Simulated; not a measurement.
CrB4 (Immm)

The calculation used DFT PBEsol, scalar-relativistic, plane waves, PAW.

Plane waves to 420 eV, a k mesh through Γ of 14×14×14 on the computed 5-atom cell and Gaussian smearing (0.10 eV); no spin polarisation.

The structure is relaxed at this level of theory with its symmetry kept.

Symmetry: Immm, No. 71, orthorhombic system. The conventional cell has a = 2.829 Å, b = 4.709 Å, c = 5.463 Å, α = 90.00°, β = 90.00°, γ = 90.00°. Cr (site symmetry mmm) has 12 B at 2.09 to 2.19 Å as nearest neighbours. Around B (site symmetry m) lie 4 B at 1.72 to 1.84 Å.

| Quantity | Value |
| --- | --- |
| Volume per atom | 49.1 bohr³ |
| Formation energy from the elements' standard states (uncorrected) | -0.347 eV/atom |
| Kohn–Sham band gap | none (metal) |
| Density of states at the Fermi level | 0.43 states/eV per cell |
| Löwdin character within 0.5 eV of the Fermi level | Cr 3d 67 %, B 2p 31 % |
| Bulk modulus | 283 GPa |
| Its pressure derivative | 3.9 |
| Bader charges (e) | Cr (1 in the cell) 0.87, B (4 in the cell) -0.22 |

A ferromagnetic start lost its moments in a first run, so spin was left out; other magnetic orders weren't tried.

Time and hardware: 8 of the runs behind this (inputs of 2 to 12 atoms) needed 0.59 s to 2.2 min of wall time each (median 86 s), on 1 to 8 threads of Arm Neoverse V1 (where recorded). Some hosts were shared, and the program was a development build.
